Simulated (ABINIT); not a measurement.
Input of an ABINIT 10.8.3 (patched build) run:

The input run.abi:

```
# Pseudopotentials
pp_dirpath "./"
pseudos "Au.LDA_PW-JTH.xml, Ag.LDA_PW-JTH.xml"

# Structure
acell 3*1.0 Angstrom
rprim
     2.9351665953     0.0000000000     0.0000000000
    -1.4675832977     2.5419288359     0.0000000000
     0.0000000000     0.0000000000     4.6969050500
ntypat 2
znucl 79 47
natom 2
typat 1 2
xred
     0.6666666667     0.3333333333     0.0000000000
     0.0000000000     0.0000000000     0.5000000000
chkprim 0
chksymtnons 0
tolsym 1.0e-6

# Plane-wave basis
ecut 20.0
pawecutdg 40.0

# k points
kptopt 1
ngkpt 10 10 6
nshiftk 1
shiftk 0.0 0.0 0.0

# Exchange and correlation
ixc 7

# Bands and occupations
nband 15
occopt 3
tsmear 0.05 eV

# SCF cycle
nstep 100
tolvrs 1.0e-9

# Output
iomode 3
prtwf 0
prtden 0
prteig 0
prtebands 0
enunit 1

# Relaxation
ionmov 2
ntime 60
tolmxf 5.0e-5
optcell 2
dilatmx 1.08
ecutsm 0.5
```

Potentials or basis: JTH PAW LDA v2.0.

Launch:

```bash
$ abinit run.abi > log 2>&1
```

Task: Predict the relaxed cell.

Result: a = 2.848 Å, b = 2.848 Å, c = 4.651 Å, α = 90.00°, β = 90.00°, γ = 120.00°.

Task: Predict the relaxed volume.

Result: 16.34 Å³/atom.

Final structure:
```cif
data_structure
_symmetry_space_group_name_H-M 'P 1'
_symmetry_Int_Tables_number 1
_cell_length_a 2.8483
_cell_length_b 2.8483
_cell_length_c 4.6505
_cell_angle_alpha 90.000
_cell_angle_beta 90.000
_cell_angle_gamma 120.000
_cell_volume 32.67
loop_
_atom_site_label
_atom_site_type_symbol
_atom_site_fract_x
_atom_site_fract_y
_atom_site_fract_z
_atom_site_occupancy
Au1 Au 0.66667 0.33333 0.00000 1
Ag1 Ag 0.00000 0.00000 0.50000 1
```

The run has no spin-orbit coupling, so splittings on Au are missing.

Time and hardware: the LDA cell relaxation behind this (2 atoms in its input) took 4.5 min (wall time) on one thread of Arm Neoverse V2. The host was shared with other jobs.
